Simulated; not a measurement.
## SnH8N2Cl6 — electric field gradients

The cell is an entry of the Crystallography Open Database (COD) whose atoms were relaxed with PBE, the cell held.

```yaml
crystal:
  lattice:
    - [0.00000, 5.03200, 5.03200]
    - [5.03200, 0.00000, 5.03200]
    - [5.03200, 5.03200, 0.00000]
  atoms:
    - { symbol: Sn, position: [0.00000, 0.00000, 0.00000] }
    - { symbol: H, position: [0.30920, 0.30920, 0.30920] }
    - { symbol: H, position: [0.92761, 0.69080, 0.69080] }
    - { symbol: H, position: [0.30920, 0.30920, 0.07239] }
    - { symbol: H, position: [0.69080, 0.92761, 0.69080] }
    - { symbol: H, position: [0.07239, 0.30920, 0.30920] }
    - { symbol: H, position: [0.69080, 0.69080, 0.69080] }
    - { symbol: H, position: [0.30920, 0.07239, 0.30920] }
    - { symbol: H, position: [0.69080, 0.69080, 0.92761] }
    - { symbol: N, position: [0.25000, 0.25000, 0.25000] }
    - { symbol: N, position: [0.75000, 0.75000, 0.75000] }
    - { symbol: Cl, position: [0.24489, 0.75511, 0.24489] }
    - { symbol: Cl, position: [0.24489, 0.75511, 0.75511] }
    - { symbol: Cl, position: [0.75511, 0.24489, 0.75511] }
    - { symbol: Cl, position: [0.75511, 0.24489, 0.24489] }
    - { symbol: Cl, position: [0.24489, 0.24489, 0.75511] }
    - { symbol: Cl, position: [0.75511, 0.75511, 0.24489] }
```

Atoms are numbered from 1 in the order listed; like atoms form one site, named after its first atom.

The numbers come from a DFT calculation (PBE, plane waves and PAW, scalar-relativistic, 420 eV cutoff, Γ-centred 5×5×5 k-points, Fermi–Dirac smearing 0.02 eV).

Conventions: |V_zz| ≥ |V_yy| ≥ |V_xx|, η = (V_xx − V_yy)/V_zz, C_Q = eQV_zz/h. Directions are in the Cartesian axes of the cell vectors above, for the atom listed; none is given where the gradient is under 0.02 or η is above 0.95.

```csv
site,first atom,first shell,V_zz (10²¹ V/m²),η,"direction of V_zz (x, y, z)"
Sn,1,6 Cl at 2.46 Å,0.00,–,–
H,2,1 N at 1.03 Å,3.04,0.00,0.58 0.58 0.58
N,10,4 H at 1.03 Å,0.00,–,–
Cl,12,1 Sn at 2.46 Å,17.01,0.00,0.00 1.00 0.00
```

An axis of threefold or higher order runs through H and Cl, so V_zz lies along it and η is zero. Sn and N sit on a cubic site, where every gradient vanishes.

Without spin–orbit coupling (the program notes it for Sn) the gradients can shift by some per cent, and by up to a factor of two, as the program warns. The lattice is static: at room temperature ammonium may turn and average the couplings of its hydrogen.

The run behind this (17 atoms in its input) needed 28 s on one thread of Arm Neoverse V1. Command: `dft run input.yaml --threads 1 --pin off --max-ram 3072MiB --backend cpu --events-out ev --progress --plain --runs-dir out`. The host was shared, so the time is rough. The program was a development build.
